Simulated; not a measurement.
# MoPd under changes of volume

One of the cells (15.492 Å³/atom); the others are scaled copies at fixed shape and fractional positions:

```xyz
2
Lattice="1.3877 0.8012 4.6448 -1.3877 0.8012 4.6448 0.0000 -1.6023 4.6448" Properties=species:S:1:pos:R:3 pbc="T T T"
Pd    0.0000    0.0000    6.9672
Mo    0.0000    0.0000    0.0000
```

The cell comes from a database or a generator and needn't be the stable form of this composition.

* Program: an electronic-structure code
* Functional: PBE
* Potentials or basis: all-electron LAPW, scalar-relativistic
* Cutoff: 281 eV (chosen from the basis error)
* Basis error allowed: 0.0005 eV/atom
* k mesh: 11 × 11 × 11
* Occupations: fermi-dirac, width 0.05 eV
* Spin: no spin polarisation

```tsv
volume (Å³/atom)	energy over the lowest point (meV/atom)	pressure (GPa)
14.562	33.41	14.0
14.872	12.19	8.2
15.182	?	?
15.492	0.00	-1.4
15.801	6.86	-5.5
16.111	21.11	-9.1
16.421	41.91	-12.3
```

Q: What does the run at 15.182 Å³/atom give?

A: Energy over the lowest point 1.43 meV/atom; pressure 3.1 GPa.

Worked out: A Birch-Murnaghan fit of order 3 (a polynomial in V^(-2/3)) to the other rows has its minimum at 15.39 Å³/atom with B0 = V·E''(V) = 221 GPa and B' = 4.8 at fixed shape and positions, which overstates the stiffness. It gives 1.43 meV/atom at 15.182 Å³/atom, against the run's 1.43, and -dE/dV = 3.1 GPa, against 3.1.

Energies are extrapolated to zero smearing.

Time and hardware: 7 timed runs behind this (PBE single point; inputs of 2 atoms) took 75 to 92 s of wall time each (median 85 s), on one thread of Arm Neoverse V1. Launch command: `dft run input.yaml --threads 1 --pin off --max-ram 3072MiB --backend cpu --events-out ev --progress --plain --runs-dir out`. The hosts were shared, so the times are rough. The program was a development build.
